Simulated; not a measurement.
A run of the program:

Contents of input.yaml:

```yaml
crystal:
  lattice:
    - [-1.5965, 1.5965, 2.1335]
    - [1.5965, -1.5965, 2.1335]
    - [1.5965, 1.5965, -2.1335]
  atoms:
    - { symbol: Ti, position: [0.0, 0.0, 0.0] }
    - { symbol: H, position: [0.25, 0.75, 0.5] }
    - { symbol: H, position: [0.75, 0.25, 0.5] }
hamiltonian:
  xc: revpbe
  pseudopotentials: { kind: paw }
  dispersion: d4
  hubbard:
    sites: [{ species: Ti, l: d, u_eff: linear-response }]
    lr: { qmesh: [2, 2, 2] }
    projectors: all-electron-ortho-atomic
kpoints:
  mp_grid: { grid: [7, 7, 7] }
scf:
  occupations: { method: fermi_dirac, width: 0.1 }
output:
  forces: true
  stress: true
magnetization:
  spin_polarized: true
```

Potentials or basis: built-in PAW.

Launch:

```console
$ dft run input.yaml --threads 2 --pin off --max-ram 5120MiB --backend cpu --events-out ev --progress --plain --runs-dir out
```

Hardware: 2 threads of Arm Neoverse V1 (shared host).

Task: Estimate the wall time of this run.

Result: It took 50 s on 2 threads of Arm Neoverse V1, with other jobs on the host, peak memory 0.51 GiB. Counts: scf iterations 75, plane waves 427, k points 40, bands 12.
